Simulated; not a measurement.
# BN across functionals

```
B N
1.0
     0.00000    1.80750    1.80750
     1.80750    0.00000    1.80750
     1.80750    1.80750    0.00000
B N
1 1
Cartesian
  0.0000 0.0000 0.0000
  2.7113 2.7113 2.7113
```

Atom numbers follow the list: B1, N2.

The cell is COD entry 9008834, as deposited and not checked against the literature; nothing was relaxed.

One fixed cell is solved with several functionals by all-electron LAPW, scalar-relativistically. A positive pressure means that the functional wants a larger cell.

Numerical set-up: a Γ-centred 11×11×11 k mesh, Fermi–Dirac smearing of 0.02 eV, basis error target 0.5 meV/atom, no spin polarisation.

```csv
setting,P (GPa),gap over the k mesh and a high-symmetry path (eV),"lowest level at Γ above −25 eV, from the valence-band top or, without a gap, the Fermi level (eV)"
PBE,3.02,4.47,-20.23
LDA,-10.85,4.35,-20.07
PBEsol,-2.93,4.28,-20.25
r²SCAN,-1.67,4.99,-21.29
```

Time and hardware: 4 timed runs behind this (inputs of 2 atoms) took 8.2 to 10 s of wall time each, on one thread (processor not recorded). The program was a development build.
